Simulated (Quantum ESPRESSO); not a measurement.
Runs of Quantum ESPRESSO 7.5 on Fe. The structure is cubic, space group Im-3m (No. 229). The conventional cell has a = 2.886 Å, b = 2.886 Å, c = 2.886 Å, α = 90.00°, β = 90.00°, γ = 90.00°. Around Fe (site symmetry m-3m) lie 8 Fe at 2.50 Å. 

| task | potentials or basis | spin | cell | k mesh | cutoff (eV) | mixing beta | most ionic steps | forc conv thr | etot conv thr | ion dynamics | gap on the mesh (eV) | pressure (GPa) | moment (μB) |
| --- | --- | --- | --- | --- | --- | --- | --- | --- | --- | --- | --- | --- | --- |
| relaxation of cell and atoms | PseudoDojo 0.4.1 SR PBEsol standard | collinear, ferromagnetic start | relaxed to 0.3 kbar | 13 × 13 × 13 | 1225 | 0.3 | 40 | 0.0004 Ry/bohr | 1e-05 Ry | bfgs | none | -0.1 | 2.11 |
| projected density of states | GBRV 1.5 PBEsol | off | as given | 9 × 9 × 9 | 762 | 0.5 | - | - | - | - | none | -34.9 | - |
| relaxation of cell and atoms | PseudoDojo 0.4 SR PBEsol stringent | collinear, ferromagnetic start | relaxed to 0.3 kbar | 13 × 13 × 13 | 1605 | 0.3 | 40 | 0.0004 Ry/bohr | 1e-05 Ry | bfgs | none | -0.1 | (a) |
| projected density of states | GBRV 1.5 PBEsol | collinear, random start | as given | 9 × 9 × 9 | 762 | 0.3 | - | - | - | - | none | -14.2 | 2.46 |
| projected density of states | GBRV 1.5 PBEsol | collinear, ferromagnetic start | as given | 9 × 9 × 9 | 762 | 0.3 | - | - | - | - | none | -14.2 | 2.46 |

Alike in all rows: level PBEsol; smearing fermi-dirac 0.05 eV.

Problem. Estimate the missing entries.

Solution. (a) 2.08.

Caveats: the pressure on the cell as given is tens of GPa (some runs).

A gap of «none» marks a metal or a gap under the smearing width.

Timing: 5 timed runs behind this took 9.2 s to 2.8 min of wall time each (median 19 s), on 2 MPI ranks of Arm Neoverse V2. Launch command of the longest: `OMP_NUM_THREADS=1 mpirun -n 2 pw.x -nk 2 -in pw.in > pw.out`. The hosts were shared with other jobs, which can slow a run.
